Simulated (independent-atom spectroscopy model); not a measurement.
**InPS₄: microprobe k-ratios**

Material: InPS₄, density 3.178 g/cm³ (from a cell in the Crystallography Open Database). k-ratios are calculated against notional pure-element standards by Monte Carlo with 8000 tracks; absorption is included, secondary fluorescence is not, and H to Be give no line.

Input settings:

```yaml
task: "epma"
elements: ["In", "P", "S"]
counts: [1, 1, 4]
density: 3.178   # g/cm^3
beam_energy: 20.0   # keV
take_off_angle: 40   # deg
```

Beam 20 keV at normal incidence, take-off angle 40°.

| line | mass share (%) | k-ratio | k / mass fraction | escaping fraction | mean depth (nm) |
| --- | --- | --- | --- | --- | --- |
| In Lα | 41.9 | 0.325 | 0.78 | 0.74 | 840 |
| P Kα | 11.3 | 0.0961 | 0.85 | 0.70 | 890 |
| S Kα | 46.8 | 0.408 | 0.87 | 0.72 | 880 |

Run: 0.90 s of CPU time on 1 thread of Intel(R) Xeon(R) Processor @ 2.60GHz (shared host), peak memory 0.87 GiB. The time includes the standards where they had not yet been cached.
